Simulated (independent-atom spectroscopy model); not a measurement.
**Photoelectron survey of Nb₅Ni₄P₄**

Material: Nb₅Ni₄P₄, density 7.867 g/cm³ (from a cell in the Crystallography Open Database). Simulated without chemical shifts from Dirac-Slater cross sections, dipole angular factors and TPP-2M paths; analyser transmission is flat. The TPP-2M gap parameter is set to 0, which shortens the paths if the solid is an insulator. The tabulated P 2p energy lies about 5 eV above that of elemental phosphorus, near the values of phosphates. Listed are full shells bound by more than 14 eV, with kinetic energy above 150 eV and area above 1 % of the strongest (a doublet is listed only if both partners pass the cuts on binding and kinetic energy, and then whole if its stronger partner passes 1 %); Auger lines and the 2s levels of N, O and F are left out, and shallow levels are bands in real solids.

Conditions: photon energy 1486.7 eV, 45° between source and analyser.

```
binding energy (eV)  assignment  relative intensity
               16.2        P 3s                 1.3
               30.8    Nb 4p3/2                12.1
               32.6    Nb 4p1/2                 6.3
               56.4       Nb 4s                 5.9
               66.2    Ni 3p3/2                18.4
               68.0    Ni 3p1/2                 9.6
              110.8       Ni 3s                10.2
              135.3     P 2p3/2                10.3
              136.2     P 2p1/2                 5.3
              189.3        P 2s                13.0
              202.3    Nb 3d5/2                74.1
              205.0    Nb 3d3/2                50.8
              360.6    Nb 3p3/2                72.9
              376.1    Nb 3p1/2                37.1
              466.6       Nb 3s                26.0
              852.7    Ni 2p3/2               100.0
              870.0    Ni 2p1/2                50.9
             1008.6       Ni 2s                27.9
```
